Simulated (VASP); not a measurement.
The numbers below are computed, except where a source is named.
# Density of states: plain input against converged settings

Plain means here: the program's defaults in the DOS step but for cutoff and precision. The error is the difference from a run with the tightest settings of the same material.

| Material | Functional | Tolerance | Density of states by 0.5 eV bins: error | Worst error over its tolerance |
|---|---|---|---|---|
| NaCl (Pm-3m) | MS2 | density of states by 0.5 eV bins within 20 % | 78 % | 3.9 |
| SnO₂ (R-3m) | AM05 | density of states by 0.5 eV bins within 4 % | 20 % | 5.1 |
| BeS (F-43m) | SCAN | density of states by 0.5 eV bins within 20 % | 43 % | 2.1 |
| BN (F-43m) | PBE | density of states by 0.5 eV bins within 4 % | 60 % | 15 |
| BeSe (F-43m) | RPBE | density of states by 0.5 eV bins within 4 % | 50 % | 13 |
| SiO₂ (P3_221) | AM05 | density of states by 0.5 eV bins within 8 % | 17 % | 2.1 |

6 of the 6 plain inputs miss the tolerance; the largest miss is BN (F-43m), at 15 times it.

Timing: 6 timed runs behind this (inputs of 2 to 9 atoms) needed 5.4 to 28 min of wall time each (median 20 min), on 1 to 8 MPI ranks of various AMD EPYC and Intel Xeon processors. The hosts were shared, so the times are rough.
